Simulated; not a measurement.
The system is Li3ClO.

```
Cl O Li
1.0
     3.90834    0.00000    0.00000
     0.00000    3.90834    0.00000
     0.00000    0.00000    3.90834
Cl O Li
1 1 3
Direct
  0.00000 0.00000 0.00000
  0.50000 0.50000 0.50000
  0.50000 0.50000 0.00000
  0.50000 0.00000 0.50000
  0.00000 0.50000 0.50000
```

The cell comes from a database or a generator and needn't be the stable form of this composition.

Base run:

* Program: an electronic-structure code
* Functional: PBE0
* Potentials or basis: built-in PAW
* Cutoff: 420 eV (not typed: the program's choice for these potentials)
* k mesh: 6 × 6 × 6
* Occupations: fermi-dirac, width 0.05 eV
* Spin: no spin polarisation

Its results: band gap on the k mesh 7.00 eV, indirect (least direct gap 7.10 eV); pressure -2.5 GPa.

Question: The run is repeated on the same cell with these changes: functional from PBE0 to HSE06. What comes out?

Answer: Band gap on the k mesh 6.28 eV, indirect (least direct gap 6.37 eV); pressure -2.5 GPa.

Caveats: the PAW data sets come from PBE, with cores solved anew for the run's functional, which leaves a small shift of forces and pressure; the thresholds are loose for stress.

Wall time of the runs with 5 atoms in the input: HSE06 band structure, 46 s; PBE0 band structure, 51 s. They ran on one NVIDIA H100 GPU, with 2 threads of AMD EPYC 7R13 (Zen 3). Each time covers all that its run computed. The hosts were shared, so the times are rough. The program was a development build.
